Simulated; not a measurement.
A run of the program is set up as follows.

The input input.yaml:

```yaml
crystal:
  lattice:
    - [2.8795009639, 0.0, 0.0]
    - [0.039072758, 2.8792794796, 0.0]
    - [0.0174953863, 0.0172449008, 5.1763391994]
  atoms:
    - { symbol: Cu, position: [0.0, 0.5, 0.0] }
    - { symbol: Cu, position: [0.5, 0.0, 0.5] }
    - { symbol: O, position: [0.99842397, 0.00167178, 0.7498871] }
    - { symbol: O, position: [0.00157603, 0.99832822, 0.2501129] }
hamiltonian:
  xc: blyp
  pseudopotentials: { kind: paw }
kpoints:
  mp_grid: { grid: [9, 9, 5] }
scf:
  occupations: { method: fermi_dirac, width: 0.05 }
output:
  forces: true
  stress: true
  eigenvalues: true
relax:
  f_tol: 0.01
  max_steps: 40
  cell: { stress_tol: 0.05 }
```

Potentials or basis: built-in PAW.

The run is started by

```console
$ dft run input.yaml --threads 2 --pin off --max-ram 5632MiB --backend cpu --events-out ev --progress --plain --runs-dir out
```

(1) Estimate the space group after relaxing (to 0.05 Å).

(2) Estimate the band gap on the k mesh.

(3) Estimate the relaxed cell.

(4) Predict the relaxed volume.

## Answers

(1) P4_2/mmc (No. 131).

(2) none (metal or under the smearing width).

(3) a = 2.994 Å, b = 2.994 Å, c = 5.196 Å, α = 89.99°, β = 89.99°, γ = 89.97°.

(4) 11.65 Å³/atom.

Caveat: the pressure holds a Pulay correction of +0.8 GPa for the finite cutoff; the run has no spin polarisation; semilocal functionals often make such compounds metallic where correlation or magnetic order opens a gap, which also shifts bond lengths; the PAW data sets come from PBE, with cores solved anew for the run's functional, which leaves a small shift of forces and pressure.

Run time: a run of the BLYP cell relaxation behind this (4 atoms in its input) took 81 s of wall time on 2 threads of Arm Neoverse V1, with a peak memory of 0.5 GiB. The host was shared with other jobs. The program was a development build.
